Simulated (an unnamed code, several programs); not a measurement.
SrBi2O6 (started from an entry of an open crystallographic database), relaxed with r2SCAN in the unnamed code (plane waves, PAW): it is trigonal, P-31m (No. 162); a = 5.571 Å, c = 5.365 Å in the conventional setting, 16.02 Å³ an atom. Sr is surrounded by 6 O at 2.56 Å; Bi is surrounded by 6 O at 2.11 Å; O is surrounded by 2 Bi at 2.11 Å and 1 Sr at 2.56 Å. The cell was then scaled with its shape and fractional coordinates held, which makes it stiffer than a relaxed compression. The values are computed, spin-unpolarised, and not measurements.

```
V (Å³/atom)  E (meV/atom)
     15.063         25.25
     16.025          0.00
     16.506          5.25
     16.986         19.92
```

(1) Pass a cubic E = c₀ + c₁u + c₂u² + c₃u³, with u = V − 16.145 Å³, through these points.

(2) Where is the minimum, and what bulk modulus follows?

(3) Predict the energy and the pressure at the withheld volume, 15.544 Å³.

## Answers

(1) c₀ = 0.32, c₁ = +5.548, c₂ = 23.432, c₃ = -2.7604 (meV and Å³).

(2) dE/du = 0 at u = -0.116, so V₀ = 16.03 Å³. B = V₀ d²E/dV² = 16.03 × (2c₂ + 6c₃u) = 16.03 × 48.785 = 782 meV/Å³, and 1 meV/Å³ is 0.16022 GPa: 125 GPa. A third-order Birch-Murnaghan fit to all five points gives 16.03 Å³ and 124 GPa.

(3) With u = -0.601: E ≈ 6.05 meV and P = −dE/dV ≈ +4.10 GPa. The run gives 5.95 meV and, from its stress, +4.08 GPa.

Time and hardware: 5 of the runs behind this (r2SCAN single point; inputs of 9 atoms) took 10 to 11 s of wall time each (median 11 s), on 2 threads of Arm Neoverse V1. Launch command: `dft run input.yaml --threads 2 --pin off --max-ram 3686MiB --backend cpu --events-out ev --progress --plain --runs-dir out`. The hosts were shared, so the times are rough. The unnamed code was a development build.
